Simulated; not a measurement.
## FeO: the effect of fixed moment

The system is FeO.

```
Fe O
1.0
     1.51768    0.87623    2.51579
    -1.51768    0.87623    2.51579
     0.00000   -1.75247    2.51579
Fe O
1 1
Cartesian
  0.0000 0.0000 0.0000
  0.0000 0.0000 3.7737
```

Alike in all runs:

- Program: an electronic-structure code
- Task: single point
- Functional: PBE
- Potentials or basis: built-in PAW
- Cutoff: 420 eV (not typed: the program's choice for these potentials)
- k mesh: 9 × 9 × 9
- Occupations: fermi-dirac, width 0.05 eV

| fixed moment | spin | starting moments | energy over the lowest run (meV/atom) | pressure (GPa) |
| --- | --- | --- | --- | --- |
| 0 | collinear spin, program default start | - | 698.1 | -26.0 |
| 0.8 | collinear spin, ferromagnetic start | [0.8, 0.0] μB | ? | ? |
| 1.5 | collinear spin, ferromagnetic start | [1.5, 0.0] μB | 500.1 | -18.4 |
| 2.2 | collinear spin, ferromagnetic start | [2.2, 0.0] μB | 351.0 | -17.8 |
| 3 | collinear spin, ferromagnetic start | [3.0, 0.0] μB | 152.7 | -11.3 |
| 3.8 | collinear spin, ferromagnetic start | [3.8, 0.0] μB | 0.0 | -3.2 |
| 4.5 | collinear spin, ferromagnetic start | [4.5, 0.0] μB | 390.1 | 10.8 |
| 6 | collinear spin, ferromagnetic start | [6.0, 0.0] μB | 2854.3 | 54.7 |

Task: What does the run with fixed moment 0.8 give?

Result: Energy over the lowest run 627.3 meV/atom; pressure -23.0 GPa.

Worked out: The energy over the lowest run follows no smooth curve through the other rows. A parabola through the other rows of the pressure, of slope -0.177 GPa per unit of fixed moment there, gives -25.0 GPa, against the run's -23.0.

Caveats: the total moment is fixed, so each spin has its own Fermi level; the thresholds are loose for stress; a cell with one magnetic atom can't hold antiferromagnetic order, which such compounds often take (some runs); the pressure on the cell as given is tens of GPa (some runs).

Timing: 8 timed runs behind this (PBE single point; inputs of 2 atoms) took 1.1 to 17 s of wall time each (median 2.8 s), on 2 threads of Arm Neoverse V2. Launch command: `dft run input.yaml --threads 2 --pin off --max-ram 5632MiB --backend cpu --events-out ev --progress --plain --runs-dir out`. The hosts were shared, so the times are rough. The program was a development build.
